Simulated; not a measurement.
## Gradients around a point defect in GaP with Mg replacing Ga

Defect: Mg replacing Ga, cell charge -1, 54 atoms; a supercell of GaP (zinc blende type, F-43m) built from a COD entry, with all atoms left at the host's positions.

```cif
data_structure
_symmetry_space_group_name_H-M 'P 1'
_symmetry_Int_Tables_number 1
_cell_length_a 11.5623
_cell_length_b 11.5623
_cell_length_c 11.5623
_cell_angle_alpha 60.000
_cell_angle_beta 60.000
_cell_angle_gamma 60.000
_cell_volume 1092.98
loop_
_atom_site_label
_atom_site_type_symbol
_atom_site_fract_x
_atom_site_fract_y
_atom_site_fract_z
_atom_site_occupancy
Mg1 Mg 0.00000 0.00000 0.00000 1
Ga2 Ga 0.00000 0.00000 0.33333 1
Ga3 Ga 0.00000 0.00000 0.66667 1
Ga4 Ga 0.00000 0.33333 0.00000 1
Ga5 Ga 0.00000 0.33333 0.33333 1
Ga6 Ga 0.00000 0.33333 0.66667 1
Ga7 Ga 0.00000 0.66667 0.00000 1
Ga8 Ga 0.00000 0.66667 0.33333 1
Ga9 Ga 0.00000 0.66667 0.66667 1
Ga10 Ga 0.33333 0.00000 0.00000 1
Ga11 Ga 0.33333 0.00000 0.33333 1
Ga12 Ga 0.33333 0.00000 0.66667 1
Ga13 Ga 0.33333 0.33333 0.00000 1
Ga14 Ga 0.33333 0.33333 0.33333 1
Ga15 Ga 0.33333 0.33333 0.66667 1
Ga16 Ga 0.33333 0.66667 0.00000 1
Ga17 Ga 0.33333 0.66667 0.33333 1
Ga18 Ga 0.33333 0.66667 0.66667 1
Ga19 Ga 0.66667 0.00000 0.00000 1
Ga20 Ga 0.66667 0.00000 0.33333 1
Ga21 Ga 0.66667 0.00000 0.66667 1
Ga22 Ga 0.66667 0.33333 0.00000 1
Ga23 Ga 0.66667 0.33333 0.33333 1
Ga24 Ga 0.66667 0.33333 0.66667 1
Ga25 Ga 0.66667 0.66667 0.00000 1
Ga26 Ga 0.66667 0.66667 0.33333 1
Ga27 Ga 0.66667 0.66667 0.66667 1
P28 P 0.08333 0.08333 0.08333 1
P29 P 0.08333 0.08333 0.41667 1
P30 P 0.08333 0.08333 0.75000 1
P31 P 0.08333 0.41667 0.08333 1
P32 P 0.08333 0.41667 0.41667 1
P33 P 0.08333 0.41667 0.75000 1
P34 P 0.08333 0.75000 0.08333 1
P35 P 0.08333 0.75000 0.41667 1
P36 P 0.08333 0.75000 0.75000 1
P37 P 0.41667 0.08333 0.08333 1
P38 P 0.41667 0.08333 0.41667 1
P39 P 0.41667 0.08333 0.75000 1
P40 P 0.41667 0.41667 0.08333 1
P41 P 0.41667 0.41667 0.41667 1
P42 P 0.41667 0.41667 0.75000 1
P43 P 0.41667 0.75000 0.08333 1
P44 P 0.41667 0.75000 0.41667 1
P45 P 0.41667 0.75000 0.75000 1
P46 P 0.75000 0.08333 0.08333 1
P47 P 0.75000 0.08333 0.41667 1
P48 P 0.75000 0.08333 0.75000 1
P49 P 0.75000 0.41667 0.08333 1
P50 P 0.75000 0.41667 0.41667 1
P51 P 0.75000 0.41667 0.75000 1
P52 P 0.75000 0.75000 0.08333 1
P53 P 0.75000 0.75000 0.41667 1
P54 P 0.75000 0.75000 0.75000 1
```

Atoms are numbered from 1 in the order listed; like atoms form one site, named after its first atom.

The defect sits at fractional position (0.0000, 0.0000, 0.0000).

The numbers come from a DFT calculation (PBE, plane waves and PAW, scalar-relativistic, 420 eV cutoff, Γ-centred 2×2×2 k-points, Fermi–Dirac smearing 0.01 eV, cell charge -1).

Conventions: |V_zz| ≥ |V_yy| ≥ |V_xx|, η = (V_xx − V_yy)/V_zz, C_Q = eQV_zz/h.

Moments used: Q(25Mg) = 199.4 mb; Q(69Ga) = 171.0 mb. A dash for C_Q marks nuclei without such a moment.

(1) List the sites by distance from the defect with their parameters.

Answers

(1) The run is not spin-polarised.

| site | atoms alike | distance (Å) | to the next image (Å) | V_zz (10²¹ V/m²) | η | C_Q (MHz) |
| --- | --- | --- | --- | --- | --- | --- |
| Mg | 1 | 0.00 | 11.56 | 0.00 | – | 0 |
| P28 | 4 | 2.36 | 9.73 | -7.04 | 0.00 | – |
| Ga2 | 12 | 3.85 | 7.71 | -1.20 | 0.52 | -4.94 |
| P33 | 12 | 4.52 | 8.06 | 0.37 | 0.35 | – |
| Ga15 | 6 | 5.45 | 8.62 | -0.16 | 0.93 | -0.644 |
| P29 | 6 | 5.94 | 5.94 | -0.79 | 0.45 | – |
| Ga5 | 4 | 6.68 | 6.68 | 0.35 | 0.00 | 1.44 |
| Ga9 | 4 | 6.68 | 6.68 | 0.28 | 0.00 | 1.17 |
| P41 | 4 | 7.08 | 7.08 | -0.079 | 0.00 | – |
| P54 | 1 | 7.08 | 7.08 | 0.00 | – | – |

In the pure host every site is cubic and has no gradient, so all of these come from the defect and its images.

The impurity has 4 P at 2.36 Å.

The defect repeats with the cell of 54 atoms, so it feels its images. P29, Ga5, Ga9, P41 and P54 lie about as near to a second image as to the first, so V_zz and η there (zeros too) aren't those beside a lone defect. A uniform background compensates the cell's charge. The neighbours have not yet relaxed around the defect (largest force 1.0 eV/Å), and relaxing can change the values around it severalfold. Where η is near 1 the sign of V_zz means little.

Time and hardware: a run of the calculation behind this (54 atoms in its input) needed 43 s (wall time) on 4 threads of Arm Neoverse V1, with a peak memory of 4.6 GiB. Launch command: `dft run input.yaml --threads 4 --pin off --max-ram 8192MiB --backend cpu --events-out ev --progress --plain --runs-dir out`. The machine was shared, so the time is rough. The program was a development build.
